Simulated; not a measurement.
The system is Li2O.

```
O Li
1.0
     0.00000    2.32685    2.32685
     2.32685    0.00000    2.32685
     2.32685    2.32685    0.00000
O Li
1 2
Direct
  0.00000 0.00000 0.00000
  0.25000 0.25000 0.25000
  0.75000 0.75000 0.75000
```

The cell comes from a database or a generator and needn't be the stable form of this composition.

* Program: an electronic-structure code
* Task: single point
* Functional: PBE
* Potentials or basis: built-in PAW
* Cutoff: 420 eV (not typed: the program's choice for these potentials)
* k mesh: 10 × 10 × 10
* Occupations: fermi-dirac, width 0.05 eV
* Spin: no spin polarisation

On this cell: pressure -1.4 GPa; largest force zero by symmetry; band gap on the k mesh 4.95 eV, indirect (least direct gap 5.11 eV).

The same run follows on a disturbed copy (atoms moved at random, drawn with an rms of 0.05 Å):

```
CELL_PARAMETERS angstrom
0.00000 2.32685 2.32685
2.32685 0.00000 2.32685
2.32685 2.32685 0.00000
ATOMIC_POSITIONS crystal
O 0.98517 0.00708 0.01581
Li 0.25708 0.23474 0.27505
Li 0.75130 0.73998 0.75352
```

**Question.** What does the disturbed cell give?

**Answer.** The energy moves by +6.1 meV/atom; pressure -1.1 GPa; largest force 0.304 eV/Å; band gap on the k mesh 4.88 eV, indirect (least direct gap 5.03 eV).

Forces in eV/Å, atoms in the order of the input:
```
O   -0.226  0.187  0.007
Li  -0.012 -0.304 -0.019
Li   0.237  0.116  0.012
```

Stress tensor (GPa, compression positive):
```
-1.14 -0.22  0.07
-0.22 -1.00  0.04
 0.07  0.04 -1.12
```

A k mesh can miss the band edges.

Time and hardware: of two timed runs behind this (PBE single point; inputs of 3 atoms), the shorter needed 1.9 s of wall time and the longer 20 s, on one thread of Intel Xeon at 2.3 GHz. Launch command: `dft run input.yaml --threads 1 --pin off --max-ram 3584MiB --backend cpu --events-out ev --progress --plain --runs-dir out`. The hosts were shared with other jobs. The program was a development build.
